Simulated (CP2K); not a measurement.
**SnAs under changes of volume**

One of the cells (22.918 Å³/atom); the others are scaled copies at fixed shape and fractional positions:

```
CELL_PARAMETERS angstrom
4.01707 0.00000 0.00000
2.00854 3.47889 0.00000
2.00854 1.15963 3.27993
ATOMIC_POSITIONS crystal
Sn 0.00000 0.00000 0.00000
As 0.50000 0.50000 0.50000
```

```yaml
Program: CP2K 2026.2
Functional: LDA
Potentials_or_basis: GTH_POTENTIALS Sn GTH-PADE-q4, As GTH-PADE-q5; TZVP-MOLOPT-PBE-GTH basis
Density_cutoff: 6123 eV
k_mesh: 8 × 8 × 8
Occupations: fermi-dirac, width 0.05 eV
Spin: no spin polarisation
```

```tsv
volume (Å³/atom)	energy over the lowest point (meV/atom)	pressure (GPa)
21.543	14.25	4.4
22.002	4.58	2.5
22.460	?	?
22.918	0.00	-0.7
23.377	3.90	-2.0
23.835	11.40	-3.2
24.294	22.17	-4.3
```

What does the run at 22.460 Å³/atom give?

Energy over the lowest point 0.06 meV/atom; pressure 0.8 GPa.

Worked out: A Birch-Murnaghan fit of order 3 (a polynomial in V^(-2/3)) to the other rows has its minimum at 22.69 Å³/atom with B0 = V·E''(V) = 73 GPa and B' = 4.7. It gives 0.04 meV/atom at 22.460 Å³/atom, against the run's 0.06, and -dE/dV = 0.8 GPa, against 0.8.

Energies are extrapolated to zero smearing.

Caveats: the basis of atomic orbitals isn't converged, which shifts pressures, moduli and gaps.

Cost: 7 timed runs behind this (LDA single point; inputs of 2 atoms) took 15 to 21 s of wall time each (median 18 s), on one thread of Arm Neoverse V2. Launch command: `OMP_NUM_THREADS=1 cp2k.psmp -i snas_eos.inp -o snas_eos.out`. The hosts were shared, so the times are rough.
